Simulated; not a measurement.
All numbers below come from DFT PBE, scalar-relativistic, plane waves, PAW.

Plane waves to 420 eV, a k mesh through Γ of 10×10×10 on the computed 4-atom cell and Gaussian smearing (0.10 eV); no spin polarisation.

```
CELL_PARAMETERS angstrom
3.81349 -0.00405 -0.07780
-0.00405 3.87324 0.02890
-0.07780 0.02890 3.85663
ATOMIC_POSITIONS crystal
Al 0.98874 0.99126 0.00316
Pt 0.98973 0.50361 0.50802
Pt 0.51724 0.50383 0.00339
Pt 0.50430 0.00130 0.48543
```

Question: Is this geometry at equilibrium? Which atom feels the largest force?

Answer: It isn't. Atom 2 (Pt) feels (1.76, -0.24, 0.28) eV/Å, 1.800 eV/Å in size.

Question: Give all forces and the stress.

Answer:
```json
{"atom": "Al1", "Fx": "0.427", "Fy": "0.236", "Fz": "-0.119"}
{"atom": "Pt2", "Fx": "1.763", "Fy": "-0.235", "Fz": "0.281"}
{"atom": "Pt3", "Fx": "-1.300", "Fy": "-0.184", "Fz": "-0.766"}
{"atom": "Pt4", "Fx": "-0.890", "Fy": "0.183", "Fz": "0.605"}
```
Stress (GPa, compression positive):
```
17.99  0.62  5.63
 0.62 14.60 -1.84
 5.63 -1.84 16.72
```

Spin–orbit coupling is left out, which can shift energies with elements as heavy as these.

Timing: the PBE single point behind this (4 atoms in its input) took 42 s (wall time) on one thread (processor not recorded). The command was `dft run input.yaml --threads 1 --pin off --max-ram 1331MiB --backend cpu --events-out ev --progress --plain --runs-dir out`. The program was a development build.
